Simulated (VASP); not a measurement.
Runs of VASP 6.6.1 on TlCu2S2 (Thalcusite). The structure is tetragonal, space group I4/mmm (No. 139). Conventional cell: a = 3.777 Å, b = 3.777 Å, c = 13.379 Å, α = 90.00°, β = 90.00°, γ = 90.00°. Around Tl (site symmetry 4/mmm) lie 8 S at 3.26 Å. Around Cu (site symmetry -4m2) lie 4 S at 2.39 Å and 4 Cu at 2.67 Å. S (site symmetry 4mm) is surrounded by 4 Cu at 2.39 Å. 

```tsv
level	pressure (GPa)	largest force (eV/Å)
PW91	(b)	0.70
AM05	(a)	1.00
r2SCAN	-2.2	0.97
PBEsol	-4.8	0.93
RPBE	(c)	0.62
```

Alike in all rows: task band structure; potentials or basis VASP PAW PBE potentials, release 64 (Tl_d, Cu, S); no spin polarisation; cell as given; k mesh 7 × 7 × 7; cutoff (eV) 520; smearing fermi-dirac 0.05 eV.

Q: Fill in the values left out.

A: (a) -4.1; (b) 0.0; (c) 2.4.

Caveats: the PAW data sets were made with another functional, which shifts forces and pressure a little; the run has no spin polarisation.

Runs at the PBE level aren't shown here.

Cost: 5 timed runs behind this (inputs of 5 atoms) needed 12 to 45 min of wall time each (median 13 min), on one MPI rank of Intel Xeon 6975P-C (Granite Rapids). The hosts were shared with other jobs, which can slow a run.
